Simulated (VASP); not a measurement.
# Optical spectrum of independent particles: compounds in the CsCl structure

PBEsol, independent-particle dielectric function, VASP 6.6.1. Cutoff, mesh and other numerical settings are chosen for each system.

| System | k mesh | ε at zero frequency, electronic | Refractive index at 1064 nm | Direct gap on the mesh (eV) |
|---|---|---|---|---|
| NaH | 12 × 12 × 12 | 3.58 | 1.92 | 4.31 |
| LiF | 10 × 10 × 10 | ? | ? | ? |
| KF | 8 × 8 × 8 | 2.22 | 1.49 | 6.15 |
| NaCl | 8 × 8 × 8 | 3.02 | 1.75 | 4.33 |
| AgCl | 10 × 10 × 10 | 6.21 | 2.58 | 1.93 |
| TlCl | 12 × 12 × 12 | 5.95 | 2.50 | 1.94 |
| KBr | 8 × 8 × 8 | 3.14 | 1.78 | 3.97 |
| RbBr | 8 × 8 × 8 | 3.20 | 1.80 | 4.06 |
| CsBr | 10 × 10 × 10 | 3.33 | 1.84 | 4.23 |
| KI | 10 × 10 × 10 | 3.69 | 1.94 | 3.55 |
| CsI | 12 × 12 × 12 | 3.74 | 1.96 | 3.79 |

What does the same calculation give for LiF?

## Answer

ε at zero frequency, electronic: 2.18; Refractive index at 1064 nm: 1.48; Direct gap on the mesh (eV): 8.06.

Limits: The pull between electron and hole is left out; the onset follows the functional's gap, which semilocal functionals make too small; not each of these compounds or elements is stable in this structure; spin-orbit coupling is left out, which matters most with heavy elements; the meshes are coarse for spectra: peaks stand apart that denser ones merge, and ε at zero frequency can come out too high, most of all with small gaps.

## Input for TlCl

INCAR:
```
PREC = Accurate
ENCUT = 300
ISMEAR = 0
SIGMA = 0.02
EDIFF = 1E-7
LASPH = T
KPAR = 4
LWAVE = T
LCHARG = F
LOPTICS = T
ALGO = Normal
NBANDS = 26
NEDOS = 2000
CSHIFT = 0.1
GGA = PS
```

KPOINTS:
```
k-points
0
Gamma
  12 12 12
```

POSCAR:
```
TlCl
1.0
    3.8340000000      0.0000000000      0.0000000000
    0.0000000000      3.8340000000      0.0000000000
    0.0000000000      0.0000000000      3.8340000000
Tl Cl
1 1
Direct
    0.0000000000      0.0000000000      0.0000000000
    0.5000000000      0.5000000000      0.5000000000
```

Commands:
```
cat potpaw_PBE.64/Tl_d/POTCAR potpaw_PBE.64/Cl/POTCAR > POTCAR
mpirun -np 4 vasp_std > vasp.out
```

Timing: 11 timed runs behind this (inputs of 2 atoms) took 3.5 to 9.8 s of wall time each (median 5.7 s), on 4 MPI ranks of various AMD EPYC and Intel Xeon processors. The hosts were shared, so the times are rough.
